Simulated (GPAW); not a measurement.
# YTe (Fm-3m) in GPAW: settings compared

One crystal, YTe, is run at these levels: LDA, PBEsol; tasks: single point.

Program: GPAW 26.7.0. These are calculated values, not measurements. Logs are shortened: lines on timing, memory, paths and dates and some standing lists are left out, and cuts for length are marked. The log counts tension as positive stress, the text compression.

### 1 The structure

The structure is cubic, space group Fm-3m (No. 225). Conventional cell: a = 6.080 Å, b = 6.080 Å, c = 6.080 Å, α = 90.00°, β = 90.00°, γ = 90.00°. Te (site symmetry m-3m) has 6 Y at 3.04 Å as nearest neighbours. Y (site symmetry m-3m) is surrounded by 6 Te at 3.04 Å.

### 2 Single point, LDA

The input, run.py:

```python
from ase import Atoms
from ase.dft.bandgap import bandgap
from ase.io import write
from ase.units import GPa
from gpaw import GPAW, PW

atoms = Atoms(['Te', 'Y'],
              cell=[[0.0, 3.04, 3.04],
                    [3.04, 0.0, 3.04],
                    [3.04, 3.04, 0.0]],
              scaled_positions=[[0.0, 0.0, 0.0],
                                [0.5, 0.5, 0.5]],
              pbc=True)

calc = GPAW(mode=PW(450),
            xc='LDA',
            kpts={'size': (6, 6, 6), 'gamma': True},
            occupations={'name': 'fermi-dirac', 'width': 0.05},
            nbands=19,
            maxiter=120,
            txt='gpaw.txt')
atoms.calc = calc
energy = atoms.get_potential_energy()
forces = atoms.get_forces()
stress = atoms.get_stress()
calc.write('gs.gpw')
write('result.traj', atoms)
print(f'Energy: {energy:.6f} eV')
print('Forces (eV/A):')
print(forces.round(4))
print('Stress (GPa):', (stress / GPa).round(3))
print('Fermi level:', round(calc.get_fermi_level(), 4), 'eV')
print(f'Gap: {bandgap(calc)[0]:.4f} eV, direct: {bandgap(calc, direct=True)[0]:.4f} eV')
```

Potentials or basis: the program's PAW data sets (release 1.2.1) made for this functional, pw.

Launch:

```sh
$ OMP_NUM_THREADS=1 python run.py
```

gpaw.txt:

```text
__  _  _
 | _ |_)|_||  |
 |__||  | ||/\| - 26.7.0

Input parameters:
  mode=PW(ecut=450.00000000000006),
  kpts=MonkhorstPack(size=(6, 6, 6), gamma=True),
  maxiter=120,
  nbands=19,
  occupations=Occupations(name='fermi-dirac', width=0.05),
  xc=XC(name='LDA')

Diagonalizing LCAO Hamiltonian
Converting LCAO to pw mode

                Y

       Te

Atoms  # Å, Bohr magnetons
|   | symbol |        x |        y |        z |    initial magnetic moments |
|---|--------|----------|----------|----------|-----------------------------|
| 0 |     Te | 0.000000 | 0.000000 | 0.000000 | ( 0.0000,  0.0000,  0.0000) |
| 1 |      Y | 3.040000 | 3.040000 | 3.040000 | ( 0.0000,  0.0000,  0.0000) |

Unit cell  # Å
| periodic |        x |        y |        z |  lengths |    angles |
|----------|----------|----------|----------|----------|-----------|
|      yes | 0.000000 | 3.040000 | 3.040000 | 4.299209 | 60.000000 |
|      yes | 3.040000 | 0.000000 | 3.040000 | 4.299209 | 60.000000 |
|      yes | 3.040000 | 3.040000 | 0.000000 | 4.299209 | 60.000000 |

Number of symmetries: 48
Symmetry operations  # r_c * U_cc + t_c -> r_c
|    | kind |            matrix            |
|----|------|------------------------------|
|  0 |  σ   |  1, 0, 0,  1, 0,-1,  1,-1, 0 |
|  1 |  C2  |  1, 0, 0,  1,-1, 0,  1, 0,-1 |
|  2 |  E   |  1, 0, 0,  0, 1, 0,  0, 0, 1 |
|  3 |  σ   |  1, 0, 0,  0, 0, 1,  0, 1, 0 |
|  4 |  C4  |  1, 0,-1,  1, 0, 0,  1,-1, 0 |
|  5 |  S6  |  1, 0,-1,  1,-1, 0,  1, 0, 0 |
|  6 |  σ   |  1, 0,-1,  0, 1,-1,  0, 0,-1 |
|  7 |  C3  |  1, 0,-1,  0, 0,-1,  0, 1,-1 |
|  8 |  S6  |  1,-1, 0,  1, 0, 0,  1, 0,-1 |
|  9 |  C4  |  1,-1, 0,  1, 0,-1,  1, 0, 0 |
| 10 |  C3  |  1,-1, 0,  0,-1, 1,  0,-1, 0 |
| 11 |  σ   |  1,-1, 0,  0,-1, 0,  0,-1, 1 |
| 12 |  σ   |  0, 1, 0,  1, 0, 0,  0, 0, 1 |
| 13 |  C4  |  0, 1, 0,  0, 1,-1, -1, 1, 0 |
| 14 |  C3  |  0, 1, 0,  0, 0, 1,  1, 0, 0 |
| 15 |  S6  |  0, 1, 0, -1, 1, 0,  0, 1,-1 |
| 16 |  C2  |  0, 1,-1,  1, 0,-1,  0, 0,-1 |
| 17 |  σ   |  0, 1,-1,  0, 1, 0, -1, 1, 0 |
| 18 |  S4  |  0, 1,-1,  0, 0,-1,  1, 0,-1 |
| 19 |  C4  |  0, 1,-1, -1, 1, 0,  0, 1, 0 |
| 20 |  C3  |  0, 0, 1,  1, 0, 0,  0, 1, 0 |
| 21 |  σ   |  0, 0, 1,  0, 1, 0,  1, 0, 0 |
| 22 |  S6  |  0, 0, 1,  0,-1, 1, -1, 0, 1 |
| 23 |  C4  |  0, 0, 1, -1, 0, 1,  0,-1, 1 |
| 24 |  S4  |  0, 0,-1,  1, 0,-1,  0, 1,-1 |
| 25 |  C3  |  0, 0,-1,  0, 1,-1,  1, 0,-1 |
| 26 |  C2  |  0, 0,-1,  0,-1, 0, -1, 0, 0 |
| 27 |  S6  |  0, 0,-1, -1, 0, 0,  0,-1, 0 |
| 28 |  S4  |  0,-1, 1,  1,-1, 0,  0,-1, 0 |
| 29 |  C4  |  0,-1, 1,  0, 0, 1, -1, 0, 1 |
| 30 |  C2  |  0,-1, 1,  0,-1, 0,  1,-1, 0 |
| 31 |  σ   |  0,-1, 1, -1, 0, 1,  0, 0, 1 |
| 32 |  C3  |  0,-1, 0,  1,-1, 0,  0,-1, 1 |
| 33 |  S6  |  0,-1, 0,  0, 0,-1, -1, 0, 0 |
| 34 |  S4  |  0,-1, 0,  0,-1, 1,  1,-1, 0 |
| 35 |  C2  |  0,-1, 0, -1, 0, 0,  0, 0,-1 |
| 36 |  C2  | -1, 1, 0,  0, 1, 0,  0, 1,-1 |
| 37 |  S6  | -1, 1, 0,  0, 1,-1,  0, 1, 0 |
| 38 |  S4  | -1, 1, 0, -1, 0, 1, -1, 0, 0 |
| 39 |  C3  | -1, 1, 0, -1, 0, 0, -1, 0, 1 |
| 40 |  S6  | -1, 0, 1,  0, 0, 1,  0,-1, 1 |
| 41 |  C2  | -1, 0, 1,  0,-1, 1,  0, 0, 1 |
| 42 |  C3  | -1, 0, 1, -1, 1, 0, -1, 0, 0 |
| 43 |  S4  | -1, 0, 1, -1, 0, 0, -1, 1, 0 |
| 44 |  C2  | -1, 0, 0,  0, 0,-1,  0,-1, 0 |
| 45 |  i   | -1, 0, 0,  0,-1, 0,  0, 0,-1 |
| 46 |  σ   | -1, 0, 0, -1, 1, 0, -1, 0, 1 |
| 47 |  C2  | -1, 0, 0, -1, 0, 1, -1, 1, 0 |

BZ-sampling:
  Number of BZ points: 216
  Number of IBZ points: 16

  Monkhorst-Pack size: [6, 6, 6]
  Monkhorst-Pack shift: [0.08333333333333333, 0.08333333333333333, 0.08333333333333333]

K-points  # in reciprocal-cell coordinates
|     |                                coordinates |     weight |
|-----|--------------------------------------------|------------|
|   0 | (  0.00000000,   0.00000000,   0.00000000) | 0.00462963 |
|   1 | (  0.16666667,   0.16666667,   0.00000000) | 0.02777778 |
|   2 | (  0.16666667,   0.16666667,   0.16666667) | 0.03703704 |
|   3 | (  0.33333333,   0.16666667,   0.16666667) | 0.05555556 |
|   4 | (  0.33333333,   0.33333333,  -0.33333333) | 0.05555556 |
|   5 | (  0.33333333,   0.33333333,   0.00000000) | 0.02777778 |
|   6 | (  0.33333333,   0.33333333,   0.16666667) | 0.11111111 |
|   7 | (  0.33333333,   0.33333333,   0.33333333) | 0.03703704 |
|   8 | (  0.50000000,   0.33333333,  -0.33333333) | 0.11111111 |
|   9 | (  0.50000000,   0.33333333,  -0.16666667) | 0.05555556 |
| ... |                                            |            |
|  15 | (  0.50000000,   0.50000000,   0.50000000) | 0.01851852 |

Plane wave coefficients: 1243
Cutoff: 450.00000000000006 eV

Spin-components: 1 (collinear spins)
Bands:           19
Projectors:      11
Spin-degeneracy: 2
Datatype:        complex128

Parallelization:
  kpt:    1
  domain: 1
  band:   1

Density:
  Valence electrons: 17.0
  Components: 1
  Grid points: [24 24 24]
  Charge: 0.0  # |e|

Potential:
  Grid points: [24 24 24]

species:
  Te:
    name:    Tellurium
    Z:       52.0
    valence: 6
    core:    46
    charge:  0.0  # [|e|]
    compensation charges:
      type: gauss
      rc: 0.36  # [Å]
      lmax: 2
    cutoffs:
      filter: 2.09  # [Å]
      core: 3.17  # [Å]
    projectors
    | kind |    occ | energy [eV] | rcut [Å] |
    |------|--------|-------------|----------|
    |   5s |  2.000 |     -15.337 |    1.180 |
    |   5p |  4.000 |      -6.113 |    1.196 |
    |    s |        |      11.875 |    1.180 |
    |    p |        |      21.098 |    1.196 |
    |    d |        |       0.000 |    1.238 |

    Using partial waves for Te as LCAO basis

  Y:
    name:    Yttrium
    Z:       39.0
    valence: 11
    core:    28
    charge:  0.0  # [|e|]
    compensation charges:
      type: gauss
      rc: 0.40  # [Å]
      lmax: 2
    cutoffs:
      filter: 2.39  # [Å]
      core: 1.70  # [Å]
    projectors
    | kind |    occ | energy [eV] | rcut [Å] |
    |------|--------|-------------|----------|
    |   4s |  2.000 |     -47.976 |    1.328 |
    |   5s |  2.000 |      -4.228 |    1.328 |
    |   4p |  6.000 |     -27.951 |    1.318 |
    |   5p |  0.000 |      -1.496 |    1.318 |
    |   4d |  1.000 |      -2.645 |    1.286 |
    |    d |        |      24.567 |    1.286 |

    Using partial waves for Y as LCAO basis

Reference energy: -276625.382566  # eV

eigensolver:
  PPCG
  Converge bands: occupied
  niter=2

density mixing:
  MSR1-Mixer
  Pratt-step length: 0.05
  Maximum mixing coefficient: 0.75
  Old densities: 10
  SVD Regularization: 0.005
  Good broyden scale: 1.0
  Trust region scale: 1.0
  Backstep threshold: 4.0
  History deletion threshold: 6.0
  Fourier metric: weight=20.0, sigma=0.015

occupation numbers:
  Fermi-Dirac:
    width: 0.0500  # eV

poisson solver:
  ecut: 3600.0000000000005  # eV

xc functional:
  name: None

convergence criteria:
- Maximum [total energy] change in last 3 cyles: 0.0005 eV / valence electron
- Maximum integral of absolute [dens]ity change: 0.0001 electrons / valence electron
- Maximum integral of absolute [eigenst]ate change: 4e-08 eV^2 / valence electron
maximum number of iterations: 120

SCF iterations
|iter     | |      energy | eigst |  dens |
|---------|-|-------------|-------|-------|
|iter:   1| |  -11.989775 | -0.19 |       |
|iter:   2| |  -11.985423 | -2.22 | -1.40 |
|iter:   3| |  -11.951769 | -2.56 | -1.43 |
|iter:   4| |  -11.951801 | -4.17 | -1.90 |
|iter:   5| |  -11.951895c| -4.61 | -2.27 |
|iter:   6| |  -11.951901c| -6.59 | -3.45 |
|iter:   7| |  -11.951901c| -7.80c| -3.93 |
|iter:   8| |  -11.951902c| -8.87c| -5.13c|

Converged in 8 steps
Energy contributions relative to reference atoms: (reference = -276625.382566)

Energy contributions:
  Kinetic:          14.184258
  Coulomb:         -12.803635
  Zero:             -0.014973
  External:          0.000000
  Xc:              -13.313395
  Entropy:          -0.008315
  Spinorbit:         0.000000
  ----------------------------
  Free energy:     -11.956059
  Extrapolated:    -11.951902

dipole moment: (-26.009305, -26.009305, -26.009305)  # |e|*Ang

Fermi level: 8.646
Eigenvalues  # (at kpt = [0.000, 0.000, 0.000])
| band index |      eig [eV] | occ [0-2] |
|------------|---------------|-----------|
|          0 |       -35.022 |     2.000 |
|        ... |               |           |
|          3 |       -15.073 |     2.000 |
|          4 |        -4.688 |     2.000 |
|          5 |         6.433 |     2.000 |
|          6 |         6.433 |     2.000 |
|          7 |         6.433 |     2.000 |
|          8 |         8.334 |     1.996 |
[... 8 lines left out ...]
|         17 |        19.224 |     0.000 |
|         18 |        19.224 |     0.000 |

No gap
No difference between direct/indirect transitions

Forces  # eV/Ang
|        x |        y |        z |
|----------|----------|----------|
| -0.00000 | -0.00000 | -0.00000 |  # Te   0
| -0.00000 |  0.00000 |  0.00000 |  # Y    1

Stress tensor  # eV/Ang^3
|         x |         y |         z |
|-----------|-----------|-----------|
|  0.014139 |  0.000000 | -0.000000 |
|  0.000000 |  0.014139 | -0.000000 |
| -0.000000 | -0.000000 |  0.014139 |

# Writing to gs.gpw (mode='')
```

It took 7.6 s on 1 thread of Arm Neoverse V2, shared host; peak memory 0.14 GiB.

What came out:

| Item | Value |
| --- | --- |
| Free energy | -11.9561 eV |
| Pressure | -2.3 GPa |
| Band gap on the k mesh | none (metal or under the smearing width) |

Caveat: the cutoff is short for stress and forces, so pressures can be off by a GPa or more. Spin-orbit coupling is left out, which matters for the levels of Te.

### 3 Single point, PBEsol

run.py, as its differences from that of step 2:

```diff
@@ -4,3 +4,5 @@
 from ase.units import GPa
-from gpaw import GPAW, PW
+from gpaw import GPAW, PW, setup_paths
+
+setup_paths.insert(0, '.')
 
@@ -15,3 +17,3 @@
 calc = GPAW(mode=PW(450),
-            xc='LDA',
+            xc='PBEsol',
             kpts={'size': (6, 6, 6), 'gamma': True},
```

Potentials or basis: PAW data sets generated in the run's folder for this functional, pw.

Launch:

```sh
$ gpaw-setup -f PBEsol Te Y
$ OMP_NUM_THREADS=1 python run.py
```

gpaw.txt:

```text
__  _  _
 | _ |_)|_||  |
 |__||  | ||/\| - 26.7.0

Input parameters:
  mode=PW(ecut=450.00000000000006),
  kpts=MonkhorstPack(size=(6, 6, 6), gamma=True),
  maxiter=120,
  nbands=19,
  occupations=Occupations(name='fermi-dirac', width=0.05),
  xc=XC(name='PBEsol')

Diagonalizing LCAO Hamiltonian
Converting LCAO to pw mode

                Y

       Te

Atoms  # Å, Bohr magnetons
|   | symbol |        x |        y |        z |    initial magnetic moments |
|---|--------|----------|----------|----------|-----------------------------|
| 0 |     Te | 0.000000 | 0.000000 | 0.000000 | ( 0.0000,  0.0000,  0.0000) |
| 1 |      Y | 3.040000 | 3.040000 | 3.040000 | ( 0.0000,  0.0000,  0.0000) |

Unit cell  # Å
| periodic |        x |        y |        z |  lengths |    angles |
|----------|----------|----------|----------|----------|-----------|
|      yes | 0.000000 | 3.040000 | 3.040000 | 4.299209 | 60.000000 |
|      yes | 3.040000 | 0.000000 | 3.040000 | 4.299209 | 60.000000 |
|      yes | 3.040000 | 3.040000 | 0.000000 | 4.299209 | 60.000000 |

Number of symmetries: 48
Symmetry operations  # r_c * U_cc + t_c -> r_c
|    | kind |            matrix            |
|----|------|------------------------------|
|  0 |  σ   |  1, 0, 0,  1, 0,-1,  1,-1, 0 |
|  1 |  C2  |  1, 0, 0,  1,-1, 0,  1, 0,-1 |
|  2 |  E   |  1, 0, 0,  0, 1, 0,  0, 0, 1 |
|  3 |  σ   |  1, 0, 0,  0, 0, 1,  0, 1, 0 |
|  4 |  C4  |  1, 0,-1,  1, 0, 0,  1,-1, 0 |
|  5 |  S6  |  1, 0,-1,  1,-1, 0,  1, 0, 0 |
|  6 |  σ   |  1, 0,-1,  0, 1,-1,  0, 0,-1 |
|  7 |  C3  |  1, 0,-1,  0, 0,-1,  0, 1,-1 |
|  8 |  S6  |  1,-1, 0,  1, 0, 0,  1, 0,-1 |
|  9 |  C4  |  1,-1, 0,  1, 0,-1,  1, 0, 0 |
| 10 |  C3  |  1,-1, 0,  0,-1, 1,  0,-1, 0 |
| 11 |  σ   |  1,-1, 0,  0,-1, 0,  0,-1, 1 |
| 12 |  σ   |  0, 1, 0,  1, 0, 0,  0, 0, 1 |
| 13 |  C4  |  0, 1, 0,  0, 1,-1, -1, 1, 0 |
| 14 |  C3  |  0, 1, 0,  0, 0, 1,  1, 0, 0 |
| 15 |  S6  |  0, 1, 0, -1, 1, 0,  0, 1,-1 |
| 16 |  C2  |  0, 1,-1,  1, 0,-1,  0, 0,-1 |
| 17 |  σ   |  0, 1,-1,  0, 1, 0, -1, 1, 0 |
| 18 |  S4  |  0, 1,-1,  0, 0,-1,  1, 0,-1 |
| 19 |  C4  |  0, 1,-1, -1, 1, 0,  0, 1, 0 |
| 20 |  C3  |  0, 0, 1,  1, 0, 0,  0, 1, 0 |
| 21 |  σ   |  0, 0, 1,  0, 1, 0,  1, 0, 0 |
| 22 |  S6  |  0, 0, 1,  0,-1, 1, -1, 0, 1 |
| 23 |  C4  |  0, 0, 1, -1, 0, 1,  0,-1, 1 |
| 24 |  S4  |  0, 0,-1,  1, 0,-1,  0, 1,-1 |
| 25 |  C3  |  0, 0,-1,  0, 1,-1,  1, 0,-1 |
| 26 |  C2  |  0, 0,-1,  0,-1, 0, -1, 0, 0 |
| 27 |  S6  |  0, 0,-1, -1, 0, 0,  0,-1, 0 |
| 28 |  S4  |  0,-1, 1,  1,-1, 0,  0,-1, 0 |
| 29 |  C4  |  0,-1, 1,  0, 0, 1, -1, 0, 1 |
| 30 |  C2  |  0,-1, 1,  0,-1, 0,  1,-1, 0 |
| 31 |  σ   |  0,-1, 1, -1, 0, 1,  0, 0, 1 |
| 32 |  C3  |  0,-1, 0,  1,-1, 0,  0,-1, 1 |
[... 103 lines left out ...]
    |   4s |  2.000 |     -47.929 |    1.328 |
    |   5s |  2.000 |      -4.119 |    1.328 |
    |   4p |  6.000 |     -27.892 |    1.318 |
    |   5p |  0.000 |      -1.425 |    1.318 |
    |   4d |  1.000 |      -2.527 |    1.286 |
    |    d |        |      24.684 |    1.286 |

    Using partial waves for Y as LCAO basis

Reference energy: -276749.347301  # eV

eigensolver:
  PPCG
  Converge bands: occupied
  niter=2

density mixing:
  MSR1-Mixer
  Pratt-step length: 0.05
  Maximum mixing coefficient: 0.75
  Old densities: 10
  SVD Regularization: 0.005
  Good broyden scale: 1.0
  Trust region scale: 1.0
  Backstep threshold: 4.0
  History deletion threshold: 6.0
  Fourier metric: weight=20.0, sigma=0.015

occupation numbers:
  Fermi-Dirac:
    width: 0.0500  # eV

poisson solver:
  ecut: 3600.0000000000005  # eV

xc functional:
  name: PBEsol with 2 nearest neighbor stencil

convergence criteria:
- Maximum [total energy] change in last 3 cyles: 0.0005 eV / valence electron
- Maximum integral of absolute [dens]ity change: 0.0001 electrons / valence electron
- Maximum integral of absolute [eigenst]ate change: 4e-08 eV^2 / valence electron
maximum number of iterations: 120

SCF iterations
|iter     | |      energy | eigst |  dens |
|---------|-|-------------|-------|-------|
|iter:   1| |  -11.443283 | -0.19 |       |
|iter:   2| |  -11.441626 | -2.24 | -1.43 |
|iter:   3| |  -11.419501 | -2.53 | -1.46 |
|iter:   4| |  -11.420798 | -4.12 | -1.91 |
|iter:   5| |  -11.421272c| -4.25 | -2.27 |
|iter:   6| |  -11.421281c| -6.27 | -3.40 |
|iter:   7| |  -11.421281c| -7.41c| -3.90 |
|iter:   8| |  -11.421281c| -8.32c| -4.88c|

Converged in 8 steps
Energy contributions relative to reference atoms: (reference = -276749.347301)

Energy contributions:
  Kinetic:          14.226482
  Coulomb:         -12.796315
  Zero:             -0.049695
  External:          0.000000
  Xc:              -12.797748
  Entropy:          -0.008011
  Spinorbit:         0.000000
  ----------------------------
  Free energy:     -11.425287
  Extrapolated:    -11.421281

dipole moment: (-25.910155, -25.910155, -25.910155)  # |e|*Ang

Fermi level: 8.801
Eigenvalues  # (at kpt = [0.000, 0.000, 0.000])
| band index |      eig [eV] | occ [0-2] |
|------------|---------------|-----------|
|          0 |       -34.894 |     2.000 |
|        ... |               |           |
|          3 |       -14.933 |     2.000 |
|          4 |        -4.500 |     2.000 |
|          5 |         6.586 |     2.000 |
|          6 |         6.586 |     2.000 |
|          7 |         6.586 |     2.000 |
|          8 |         8.490 |     1.996 |
[... 8 lines left out ...]
|         17 |        19.315 |     0.000 |
|         18 |        19.315 |     0.000 |

No gap
No difference between direct/indirect transitions

Forces  # eV/Ang
|        x |       y |       z |
|----------|---------|---------|
| -0.00000 | 0.00000 | 0.00000 |  # Te   0
| -0.00000 | 0.00000 | 0.00000 |  # Y    1

Stress tensor  # eV/Ang^3
|         x |         y |         z |
|-----------|-----------|-----------|
|  0.002690 | -0.000000 | -0.000000 |
| -0.000000 |  0.002690 | -0.000000 |
| -0.000000 | -0.000000 |  0.002690 |

# Writing to gs.gpw (mode='')
```

It took 10 s on 1 thread of Arm Neoverse V2, shared host; peak memory 0.15 GiB.

What came out:

| Property | Result |
| --- | --- |
| Free energy | -11.4253 eV |
| Pressure | -0.4 GPa |
| Band gap on the k mesh | none (metal or under the smearing width) |

Caveat: the cutoff is short for stress and forces, so pressures can be off by a GPa or more. The run has no spin-orbit coupling, so splittings on Te are missing.
